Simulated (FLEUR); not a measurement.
# NbW (Cmmm) in FLEUR: further runs

One crystal, NbW, is run at these levels: PBEsol; tasks: single point.

All numbers are computed with FLEUR MaX-R8.1 (later development tree); they aren't measurements. Logs are shortened: lines on timing, memory, paths and dates and some standing lists are left out, and cuts for length are marked.

### Step 1. The crystal as given

The structure is orthorhombic, space group Cmmm (No. 65). Conventional cell: a = 3.235 Å, b = 4.547 Å, c = 4.598 Å, α = 90.00°, β = 90.00°, γ = 90.00°. W (site symmetry mmm) is surrounded by 4 W at 2.79 Å and 4 Nb at 2.81 Å. Nb (site symmetry mmm) has 4 Nb at 2.79 Å and 4 W at 2.81 Å as nearest neighbours.

The cell comes from a database or a generator and needn't be the stable form of this composition.

### Step 2. Single point, PBEsol

File inp.xml:

```xml
<?xml version="1.0" encoding="UTF-8" standalone="no"?>
<fleurInput fleurInputVersion="0.39">
   <comment>
      NbW                                                                                                 
   </comment>
   <calculationSetup>
      <cutoffs Kmax="4.38" Gmax="13.6" GmaxXC="13.6" numbands="0"/>
      <scfLoop itmax="60" minDistance="0.00001" maxIterBroyd="15" imix="Anderson" alpha="0.05" precondParam="0.0" spinf="2.0" sdNocoIR="T"/>
      <coreElectrons ctail="T" frcor="F" kcrel="0" coretail_lmax="0"/>
      <xcFunctional name="PBEs" relativisticCorrections="F"/>
      <magnetism jspins="1"/>
      <soc l_soc="F" theta="0.0" phi="0.0" spav="F"/>
      <expertModes spex="0" secvar="F"/>
      <geometryOptimization l_f="F" forcealpha="1.0" forcemix="BFGS" epsdisp="0.00001" epsforce="0.00001"/>
      <ldaU l_linMix="F" mixParam="0.05" spinf="1.0"/>
   </calculationSetup>
   <cell>
      <bzIntegration valenceElectrons="41.0" mode="hist" fermiSmearingEnergy="0.00183747">
         <kPointListSelection listName="default-1"/>
         <!-- k-points included here -->
         <xi:include xmlns:xi="http://www.w3.org/2001/XInclude" href="kpts.xml"> </xi:include>
      </bzIntegration>
      <!-- symmetry operations included here -->
      <xi:include xmlns:xi="http://www.w3.org/2001/XInclude" href="sym.xml"> </xi:include>
      <bulkLattice scale="1.0">
         <bravaisMatrix>
            <row-1>    3.0564983084171846    -4.2965320734224859     0.0000000000000000</row-1>
            <row-2>    3.0564983084171846     4.2965320734224859     0.0000000000000000</row-2>
            <row-3>    0.0000000000000000     0.0000000000000000     8.6898955000165543</row-3>
         </bravaisMatrix>
      </bulkLattice>
   </cell>
   <atomSpecies>
      <species name="Tungsten (W)" element="W" atomicNumber="74">
         <mtSphere radius="2.24" gridPoints="807" logIncrement="0.016"/>
         <atomicCutoffs lmax="10" lnonsphr="10"/>
         <electronConfig flipSpins="F">
            <coreConfig>(1s1/2) (2s1/2) (2p1/2) (2p3/2) (3s1/2) (3p1/2) (3p3/2) (4s1/2) (3d3/2) (3d5/2) (4p1/2) (4p3/2) (4d3/2) (4d5/2)</coreConfig>
            <valenceConfig>(5s1/2) (5p1/2) (5p3/2) (6s1/2) (4f5/2) (4f7/2) (5d3/2) (5d5/2)</valenceConfig>
            <stateOccupation state="(5d3/2)" spinUp="0.800000" spinDown="0.800000"/>
            <stateOccupation state="(5d5/2)" spinUp="1.200000" spinDown="1.200000"/>
         </electronConfig>
         <energyParameters s="6" p="6" d="5" f="4"/>
         <lo type="SCLO" l="0" n="5" eDeriv="0"/>
         <lo type="SCLO" l="1" n="5" eDeriv="0"/>
         <lo type="SCLO" l="2" n="5" eDeriv="2"/>
         <lo type="SCLO" l="3" n="4" eDeriv="2"/>
      </species>
      <species name="Niobium (Nb)" element="Nb" atomicNumber="41">
         <mtSphere radius="2.24" gridPoints="807" logIncrement="0.016"/>
         <atomicCutoffs lmax="10" lnonsphr="10"/>
         <electronConfig flipSpins="F">
            <coreConfig>(1s1/2) (2s1/2) (2p1/2) (2p3/2) (3s1/2) (3p1/2) (3p3/2) (3d3/2) (3d5/2)</coreConfig>
            <valenceConfig>(4s1/2) (4p1/2) (4p3/2) (5s1/2) (4d3/2) (4d5/2)</valenceConfig>
            <stateOccupation state="(5s1/2)" spinUp="0.500000" spinDown="0.500000"/>
            <stateOccupation state="(4d3/2)" spinUp="0.800000" spinDown="0.800000"/>
            <stateOccupation state="(4d5/2)" spinUp="1.200000" spinDown="1.200000"/>
         </electronConfig>
         <energyParameters s="5" p="5" d="4" f="4"/>
         <lo type="SCLO" l="0" n="4" eDeriv="0"/>
         <lo type="SCLO" l="1" n="4" eDeriv="0"/>
         <lo type="SCLO" l="1" n="4" eDeriv="1"/>
         <lo type="SCLO" l="2" n="4" eDeriv="2"/>
         <lo type="SCLO" l="3" n="4" eDeriv="2"/>
      </species>
   </atomSpecies>
   <atomGroups>
      <atomGroup species="Tungsten (W)">
         <relPos label="                   1">1.000/2.000 1.000/2.000 1.000/2.000</relPos>
         <force calculate="T" relaxXYZ="TTT"/>
      </atomGroup>
      <atomGroup species="Niobium (Nb)">
         <relPos label="                   2">.0000000000 .0000000000 .0000000000</relPos>
         <force calculate="T" relaxXYZ="TTT"/>
      </atomGroup>
   </atomGroups>
   <output dos="F" band="F" slice="F">
      <checks vchk="F" cdinf="F"/>
      <bandDOS minEnergy="-.5*Htr" maxEnergy="0.5*Htr" sigma="0.015" storeEVData="T"/>
      <vacuumDOS vacdos="F" integ="F" star="F" nstars="0" locx1="0.0" locy1="0.0" locx2="0.0" locy2="0.0" nstm="0" tworkf="0.0"/>
      <unfoldingBand unfoldBand="F" supercellX="1" supercellY="1" supercellZ="1"/>
      <plotting iplot="0" polar="F">
         <plot TwoD="T" vec1="  1.0  0.0  0.0" vec2="  0.0  1.0  0.0" vec3="  0.0  0.0  1.0" zero="  0.0  0.0  0.0" file="plot"/>
      </plotting>
      <chargeDensitySlicing numkpt="0" minEigenval="0.0" maxEigenval="0.0" nnne="0" pallst="F"/>
      <specialOutput eonly="F"/>
      <moessbauerParams electricFieldGradient="T" isomerShift="T" coreHyperfine="T" valenceHyperfine="T"/>
      <magneticCircularDichroism mcd="F" energyLo="-10.0" energyUp="0.0"/>
   </output>
  <!-- We include the file relax.xml here to enable relaxations (see documentation) -->
  <xi:include xmlns:xi="http://www.w3.org/2001/XInclude" href="relax.xml"> <xi:fallback/> </xi:include>
</fleurInput>
```

File crystal.txt:

```
NbW
&input cartesian=F /
1.6174292500  -2.2736268592  0.0000000000
1.6174292500  2.2736268592  0.0000000000
0.0000000000  0.0000000000  4.5984946638
1.8897261246
1.0 1.0 1.0

2
74 0.5000000000  0.5000000000  0.5000000000
41 0.0000000000  0.0000000000  0.0000000000

&kpt div1=10 div2=10 div3=6 gamma=T /
```

Potentials or basis: all-electron, FLAPW.

Run with:

```console
> inpgen -f crystal.txt -profile fastHighL
> # inp.xml edited to the form shown
> fleur_MPI
```

The program printed:

```text
Welcome to FLEUR        (www.flapw.de)
      MaX-Release 8.1          (www.max-centre.eu)

 ========== k-point set info ==========
 Selected k-point list: default-1
 k-point list type: mesh
 10 x 10 x 6
 Number of k points: 124

 ------------Calculation Setup---------------------------
 Number of MPI-tasks      :            1
 Number of PE/node        :            1
 Number of OMP-threads    :            1
 Most efficient MPI parallelization for:
           1           2           4          31          62         124
 Additional eigenvalue parallelization possible
 Number of basis functions:          403
 Approximate size of matrices (H+S) per k-point:         0.002 GB
 --------------------------------------------------------
 Iteration:     1   Distance:      14.58884656 me/bohr^3
 Iteration:     2   Distance:      12.45907281 me/bohr^3
 Iteration:     3   Distance:       8.79340330 me/bohr^3
 Iteration:     4   Distance:       4.71630190 me/bohr^3
 Iteration:     5   Distance:       3.92740547 me/bohr^3
 Iteration:     6   Distance:       1.40614155 me/bohr^3
 Iteration:     7   Distance:       1.42554186 me/bohr^3
 Iteration:     8   Distance:       0.31544209 me/bohr^3
 Iteration:     9   Distance:       0.24676673 me/bohr^3
 Iteration:    10   Distance:       0.03478252 me/bohr^3
 Iteration:    11   Distance:       0.03190456 me/bohr^3
 Iteration:    12   Distance:       0.00438834 me/bohr^3
 Iteration:    13   Distance:       0.00274869 me/bohr^3
 Iteration:    14   Distance:       0.00096145 me/bohr^3
 Iteration:    15   Distance:       0.00012916 me/bohr^3
 Iteration:    16   Distance:       0.00011773 me/bohr^3
 Iteration:    17   Distance:       0.00008508 me/bohr^3
 Iteration:    18   Distance:       0.00003751 me/bohr^3
 Iteration:    19   Distance:       0.00001033 me/bohr^3
 Iteration:    20   Distance:       0.00000305 me/bohr^3

 ********************************************************************
 Run finished successfully
 Stop message:
   all done
 ********************************************************************
```

Wall time 3 min (1 thread of Intel Xeon Platinum 8259CL at 2.50GHz (Skylake/Cascade Lake), shared host); peak memory 0.1 GiB.

Results:

* Free energy: -543677.8741 eV
* Band gap on the k mesh: none (metal or under the smearing width)
* Valence electrons inside the program's atomic spheres: W 25.03; Nb 10.28 (radii W 2.24, Nb 2.24 bohr)

Core levels (eV from the Fermi level):
| atom | levels |
| --- | --- |
| 1 W | 1s1/2 -69369.4, 2s1/2 -11960.7, 2p1/2 -11437.4, 2p3/2 -10085.3, 3s1/2 -2750.0, 3p1/2 -2517.1, 3p3/2 -2224.7, 4s1/2 -562.6, 3d3/2 -1832.7, 3d5/2 -1769.1, 4p1/2 -466.0, 4p3/2 -398.2, 4d3/2 -239.7, 4d5/2 -227.2 |
| 2 Nb | 1s1/2 -18783.4, 2s1/2 -2623.4, 2p1/2 -2407.6, 2p3/2 -2311.9, 3s1/2 -433.9, 3p1/2 -352.6, 3p3/2 -337.1, 3d3/2 -193.6, 3d5/2 -190.7 |

Spin-orbit coupling is left out, which matters for the levels of W.

### Step 3. Single point, PBEsol

This run uses another cell than the first one, of 16.07 Å³/atom, 0.950 times its volume.

Changes to inp.xml since step 2:

```diff
@@ -26,5 +26,5 @@
          <bravaisMatrix>
-            <row-1>    3.0564983084171846    -4.2965320734224859     0.0000000000000000</row-1>
-            <row-2>    3.0564983084171846     4.2965320734224859     0.0000000000000000</row-2>
-            <row-3>    0.0000000000000000     0.0000000000000000     8.6898955000165543</row-3>
+            <row-1>    3.0046832424342083    -4.2236954249324592     0.0000000000000000</row-1>
+            <row-2>    3.0046832424342083     4.2236954249324592     0.0000000000000000</row-2>
+            <row-3>    0.0000000000000000     0.0000000000000000     8.5425806765646666</row-3>
          </bravaisMatrix>
@@ -34,3 +34,3 @@
       <species name="Tungsten (W)" element="W" atomicNumber="74">
-         <mtSphere radius="2.24" gridPoints="807" logIncrement="0.016"/>
+         <mtSphere radius="2.24" gridPoints="793" logIncrement="0.017"/>
          <atomicCutoffs lmax="10" lnonsphr="10"/>
@@ -49,3 +49,3 @@
       <species name="Niobium (Nb)" element="Nb" atomicNumber="41">
-         <mtSphere radius="2.24" gridPoints="807" logIncrement="0.016"/>
+         <mtSphere radius="2.24" gridPoints="793" logIncrement="0.016"/>
          <atomicCutoffs lmax="10" lnonsphr="10"/>
```

File crystal.txt:

```
NbW
&input cartesian=F /
1.5900098979  -2.2350833647  0.0000000000
1.5900098979  2.2350833647  0.0000000000
0.0000000000  0.0000000000  4.5205390164
1.8897261246
1.0 1.0 1.0

2
74 0.5000000000  0.5000000000  0.5000000000
41 0.0000000000  0.0000000000  0.0000000000

&kpt div1=10 div2=10 div3=6 gamma=T /
```

Potentials or basis: all-electron, FLAPW.

Run with:

```console
> inpgen -f crystal.txt -profile fastHighL
> # inp.xml edited to the form shown
> fleur_MPI
```

It took 2.7 min on 1 thread of Intel Xeon Platinum 8259CL at 2.50GHz (Skylake/Cascade Lake), shared host; peak memory 0.09 GiB.

Results (log left out):

```yaml
Free_energy: -543677.8810 eV
Band_gap_on_the_k_mesh: none (metal or under the smearing width)
Valence_electrons_inside_the_program's_atomic_spheres: W 25.10; Nb 10.35 (radii W 2.24, Nb 2.24 bohr)
```

Levels at points of the mesh, in eV from the Fermi level:
```tsv
k point	band 17	band 18	band 19	band 20	band 21	band 22	band 23	band 24	band 25	band 26
(0.00, 0.00, 0.00)	-4.70	-2.56	-0.15	-0.12	-0.06	2.03	2.97	3.11	3.62	4.34
(0.00, 0.00, 0.50)	-4.34	-1.91	-1.09	-0.96	-0.50	2.28	2.37	2.98	3.11	3.11
(0.00, 0.50, 0.00)	-2.86	-2.29	-1.99	-0.98	-0.89	2.54	3.26	3.70	4.59	8.01
(0.00, 0.50, 0.50)	-4.58	-2.66	-2.24	1.68	2.53	3.16	3.16	4.03	4.37	6.93
(0.50, 0.50, 0.00)	-4.79	-4.68	-2.45	2.14	3.17	4.05	6.00	6.12	6.13	7.23
(0.50, 0.50, 0.50)	-3.43	-2.67	-2.43	0.10	0.68	0.83	1.86	6.35	6.97	7.94
```

Core levels (eV from the Fermi level):
```
atom                                                                                                                                                                                                           levels
 1 W  1s1/2 -69369.2, 2s1/2 -11960.6, 2p1/2 -11437.3, 2p3/2 -10085.2, 3s1/2 -2749.9, 3p1/2 -2517.0, 3p3/2 -2224.7, 4s1/2 -562.5, 3d3/2 -1832.6, 3d5/2 -1769.0, 4p1/2 -465.9, 4p3/2 -398.1, 4d3/2 -239.6, 4d5/2 -227.1
2 Nb                                                                                1s1/2 -18783.3, 2s1/2 -2623.2, 2p1/2 -2407.4, 2p3/2 -2311.7, 3s1/2 -433.7, 3p1/2 -352.5, 3p3/2 -337.0, 3d3/2 -193.4, 3d5/2 -190.6
```

Spin-orbit coupling is left out, which matters for the levels of W.
